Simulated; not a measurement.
**Zn2Te3O8: a single-point run**

The task is a single point on Zn2Te3O8 that gives the gradients at the nuclei.

Computed with an electronic-structure code (DFT, PBE, plane-wave PAW, default files, scalar-relativistic, unless a step's input says otherwise).

### 1 The structure to begin with

It takes space group C2/c (No. 15, monoclinic). The conventional cell has a = 12.635 Å, b = 5.192 Å, c = 11.797 Å, α = 90.00°, β = 99.59°, γ = 90.00°. Zn (site symmetry 1) is surrounded by 5 O at 2.00 to 2.18 Å. Around Te (site symmetry 2) lie 4 O at 1.88 to 2.09 Å. Te (site symmetry 1) has 3 O at 1.89 to 1.95 Å as nearest neighbours. O (site symmetry 1) is surrounded by 1 Te at 1.92 Å and 1 Zn at 2.09 Å. O (site symmetry 1) has 1 Te at 1.89 Å and 2 Zn at 2.02 to 2.03 Å as nearest neighbours. O (site symmetry 1) is surrounded by 2 Te at 1.95 to 2.09 Å and 1 Zn at 2.18 Å. O (site symmetry 1) has 1 Te at 1.88 Å and 1 Zn at 2.00 Å as nearest neighbours.

As a file:

```cif
data_structure
_symmetry_space_group_name_H-M 'C2/c'
_symmetry_Int_Tables_number 15
_cell_length_a 12.6351
_cell_length_b 5.1918
_cell_length_c 11.7974
_cell_angle_alpha 90.000
_cell_angle_beta 99.595
_cell_angle_gamma 90.000
_cell_volume 763.07
loop_
_atom_site_label
_atom_site_type_symbol
_atom_site_symmetry_multiplicity
_atom_site_Wyckoff_symbol
_atom_site_fract_x
_atom_site_fract_y
_atom_site_fract_z
_atom_site_occupancy
Zn1 Zn 8 f 0.77202 0.21982 0.15738 1
Te1 Te 4 e 0.00000 0.13731 0.75000 1
Te2 Te 8 f 0.86405 0.20394 0.44739 1
O1 O 8 f 0.73505 0.98042 0.96232 1
O2 O 8 f 0.80417 0.61244 0.81401 1
O3 O 8 f 0.88675 0.10425 0.85933 1
O4 O 8 f 0.91831 0.08719 0.14516 1
```

### 2 The calculation

File input.yaml:

```yaml
crystal:
  lattice:
    - [6.3175666838, -2.59590498, 0.0]
    - [6.3175666838, 2.59590498, 0.0]
    - [-1.9663789578, 0.0, 11.6323224977]
  atoms:
    - { symbol: Zn, position: [0.55220805, 0.99183862, 0.65738429] }
    - { symbol: Zn, position: [0.00816138, 0.44779195, 0.84261571] }
    - { symbol: Zn, position: [0.44779195, 0.00816138, 0.34261571] }
    - { symbol: Zn, position: [0.99183862, 0.55220805, 0.15738429] }
    - { symbol: Te, position: [0.86268844, 0.13731156, 0.25] }
    - { symbol: Te, position: [0.13731156, 0.86268844, 0.75] }
    - { symbol: Te, position: [0.66010874, 0.06799578, 0.94738835] }
    - { symbol: Te, position: [0.93200422, 0.33989126, 0.55261165] }
    - { symbol: Te, position: [0.33989126, 0.93200422, 0.05261165] }
    - { symbol: Te, position: [0.06799578, 0.66010874, 0.44738835] }
    - { symbol: O, position: [0.75463204, 0.71547132, 0.46231543] }
    - { symbol: O, position: [0.28452868, 0.24536796, 0.03768457] }
    - { symbol: O, position: [0.24536796, 0.28452868, 0.53768457] }
    - { symbol: O, position: [0.71547132, 0.75463204, 0.96231543] }
    - { symbol: O, position: [0.19172809, 0.41661475, 0.31401326] }
    - { symbol: O, position: [0.58338525, 0.80827191, 0.18598674] }
    - { symbol: O, position: [0.80827191, 0.58338525, 0.68598674] }
    - { symbol: O, position: [0.41661475, 0.19172809, 0.81401326] }
    - { symbol: O, position: [0.78249868, 0.9910007, 0.3593268] }
    - { symbol: O, position: [0.0089993, 0.21750132, 0.1406732] }
    - { symbol: O, position: [0.83112023, 0.00550916, 0.64515543] }
    - { symbol: O, position: [0.99449084, 0.16887977, 0.85484457] }
    - { symbol: O, position: [0.16887977, 0.99449084, 0.35484457] }
    - { symbol: O, position: [0.00550916, 0.83112023, 0.14515543] }
    - { symbol: O, position: [0.9910007, 0.78249868, 0.8593268] }
    - { symbol: O, position: [0.21750132, 0.0089993, 0.6406732] }
kpoints:
  mp_grid: { grid: [4, 4, 2] }
scf:
  occupations: { method: fixed }
  max_iter: 75
hamiltonian:
  xc: pbe
  pseudopotentials: { kind: paw }
output:
  forces: true
  stress: true
  populations: true
  efg:
    quadrupole_moments_barn: { Zn: 0.122, O: -0.02558 }
    contact_densities: true
```

The run is started by

```
dft run input.yaml --threads 1 --pin off --max-ram 3072MiB --backend cpu --events-out ev --progress --plain --runs-dir out
```

What happens when this is run?

The run converged and reported no error, with warnings (gradients without spin orbit). That alone doesn't make the input a sound one.

Fixed occupations are right only where a gap separates filled from empty bands at every k-point. This system has one (3.45 eV on the mesh), so they are sound here.

The occupations need no remedy; a run with other occupations serves as a check.

Of two timed runs behind this (inputs of 26 atoms), the shorter took 78 s of wall time and the longer 84 s, on one thread of Arm Neoverse V2. The hosts were shared with other jobs. The program was a development build.
